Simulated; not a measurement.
What does the program print for the nuclei with this input?

The cell is a Materials Project structure (computed, not necessarily an observed phase), taken as it stands.

```yaml
crystal:
  lattice:
    - [5.292168, 0.0, 0.0]
    - [0.104739, 5.498519, 0.0]
    - [0.012103, 0.192395, 9.328496]
  atoms:
    - { symbol: V, position: [0.568256, 0.770548, 0.25046] }
    - { symbol: V, position: [0.0, 0.5, 0.5] }
    - { symbol: V, position: [0.431744, 0.229452, 0.74954] }
    - { symbol: V, position: [0.0, 0.0, 0.0] }
    - { symbol: O, position: [0.722201, 0.947714, 0.125294] }
    - { symbol: O, position: [0.801664, 0.698564, 0.372187] }
    - { symbol: O, position: [0.198336, 0.301436, 0.627813] }
    - { symbol: O, position: [0.277799, 0.052286, 0.874706] }
    - { symbol: F, position: [0.609407, 0.007848, 0.656048] }
    - { symbol: F, position: [0.20233, 0.806777, 0.118956] }
    - { symbol: F, position: [0.086213, 0.761246, 0.59645] }
    - { symbol: F, position: [0.917423, 0.739252, 0.902562] }
    - { symbol: F, position: [0.27951, 0.538943, 0.383799] }
    - { symbol: F, position: [0.441327, 0.50697, 0.840197] }
    - { symbol: F, position: [0.558673, 0.49303, 0.159803] }
    - { symbol: F, position: [0.72049, 0.461057, 0.616201] }
    - { symbol: F, position: [0.082577, 0.260748, 0.097438] }
    - { symbol: F, position: [0.913787, 0.238754, 0.40355] }
    - { symbol: F, position: [0.79767, 0.193223, 0.881044] }
    - { symbol: F, position: [0.390593, 0.992152, 0.343952] }
kpoints:
  mp_grid: { grid: [4, 4, 3] }
scf:
  occupations: { method: fermi_dirac, width: 0.02 }
hamiltonian:
  xc: pbe
  pseudopotentials: { kind: paw }
output:
  forces: true
  stress: true
  populations: true
  efg:
    quadrupole_moments_barn: { V: -0.052, O: -0.02558 }
    contact_densities: true
```

```sh
dft run input.yaml --threads 1 --pin off --max-ram 2560MiB --backend cpu --events-out ev --progress --plain --runs-dir out
```

Of the output, the block on the nuclei alone is shown; the set-up, the SCF iterations, energies, forces and stress are cut. One atom of each set with nearly equal values is shown.

```
--- PAW observables at the nuclei: V_zz in 10²¹ V/m², potentials from the cell's mean, atoms counted from 1 ---
  atom   1  V  V_zz =    -7.124283   η = 0.6122   by run symmetry: allowed   C_q = +8.9577 MHz
            electrostatic potential = -2681.474864 V   contact ρ = 66017.128635 e/Å³
  atom   2  V  V_zz =    -6.264497   η = 0.1198   by run symmetry: allowed   C_q = +7.8767 MHz
            electrostatic potential = -2680.609129 V   contact ρ = 66016.495682 e/Å³
  atom   4  V  V_zz =    -6.566737   η = 0.1632   by run symmetry: allowed   C_q = +8.2567 MHz
            electrostatic potential = -2680.634344 V   contact ρ = 66016.587407 e/Å³
  atom   5  O  V_zz =    +3.832778   η = 0.6380   by run symmetry: allowed   C_q = -2.3707 MHz
            electrostatic potential = -616.810610 V   contact ρ = 2159.564492 e/Å³
  atom   6  O  V_zz =    +3.777182   η = 0.7037   by run symmetry: allowed   C_q = -2.3363 MHz
            electrostatic potential = -616.786721 V   contact ρ = 2159.513612 e/Å³
  atom   9  F  V_zz =    +8.591798   η = 0.1296   by run symmetry: allowed
            electrostatic potential = -734.060171 V   contact ρ = 3129.945904 e/Å³
  atom  10  F  V_zz =   +10.299924   η = 0.3941   by run symmetry: allowed
            electrostatic potential = -733.699488 V   contact ρ = 3128.638060 e/Å³
  atom  11  F  V_zz =    +4.622644   η = 0.3442   by run symmetry: allowed
            electrostatic potential = -733.921759 V   contact ρ = 3130.179438 e/Å³
  atom  12  F  V_zz =    +4.291812   η = 0.1801   by run symmetry: allowed
            electrostatic potential = -733.927958 V   contact ρ = 3130.278748 e/Å³
  atom  13  F  V_zz =   +10.388970   η = 0.3602   by run symmetry: allowed
            electrostatic potential = -733.784119 V   contact ρ = 3128.695722 e/Å³
  atom  14  F  V_zz =    +8.225072   η = 0.1691   by run symmetry: allowed
            electrostatic potential = -734.015784 V   contact ρ = 3130.015074 e/Å³
```

Hardware: 1 thread of Intel Xeon 6975P-C (Granite Rapids) (x86_64; 24 cores open to the job, memory cap 2.5 GiB, no GPU), a shared host with a load of 0.5 a core. Wall time 36 s, CPU time 36 s, peak memory 0.87 GiB.

The largest force is 0.8 eV/Å, so the atoms aren't at the calculated equilibrium and relaxing them would move these values.
